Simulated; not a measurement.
WN2:

```
W N
1.0
     2.91641    0.00000    0.00000
    -1.45821    2.52569    0.00000
     0.00000    0.00000    3.90111
W N
1 2
Direct
  0.66667 0.33333 0.50000
  0.00000 0.00000 0.18175
  0.00000 0.00000 0.81825
```

The cell comes from a database or a generator and needn't be the stable form of this composition.

```yaml
Program: an electronic-structure code
Task: single point
Functional: PBE
Potentials_or_basis: built-in PAW
Cutoff: "420 eV (not typed: the program's choice for these potentials)"
k_mesh: 10 × 10 × 7
Occupations: fermi-dirac, width 0.05 eV
Spin: no spin polarisation
```

On this cell: pressure 3.3 GPa; largest force 0.038 eV/Å; band gap on the k mesh 1.57 eV, direct.

The same run follows on a disturbed copy (atoms moved at random, drawn with an rms of 0.05 Å):

```
W N
1.0
     2.91641    0.00000    0.00000
    -1.45821    2.52569    0.00000
     0.00000    0.00000    3.90111
W N
1 2
Cartesian
  1.3959 0.8423 1.9452
  0.0037 -0.0131 0.7233
  -0.0049 0.0442 3.2133
```

Question: What does the disturbed cell give?

Answer: The energy moves by +28.0 meV/atom; pressure 4.1 GPa; largest force 2.043 eV/Å; band gap on the k mesh 1.19 eV, indirect (least direct gap 1.36 eV).

Forces in eV/Å, atoms in the order of the input:
```
W    1.678  0.381  1.102
N   -0.913  0.348 -0.507
N   -0.765 -0.728 -0.595
```

Stress tensor (GPa, compression positive):
```
 3.67  1.72  0.41
 1.72  3.21 -2.79
 0.41 -2.79  5.55
```

Caveats: odd divisions of the mesh miss points on the zone boundary, where band edges often lie, so the gap on the mesh can be too wide; spin-orbit coupling is left out, which moves the levels of the heavy elements.

A k mesh can miss the band edges.

Of two timed runs behind this (PBE single point; inputs of 3 atoms), the shorter took 1.4 s of wall time and the longer 6.1 s, on 2 threads of Arm Neoverse V2. Launch command: `dft run input.yaml --threads 2 --pin off --max-ram 5120MiB --backend cpu --events-out ev --progress --plain --runs-dir out`. The hosts were shared, and the program was a development build.
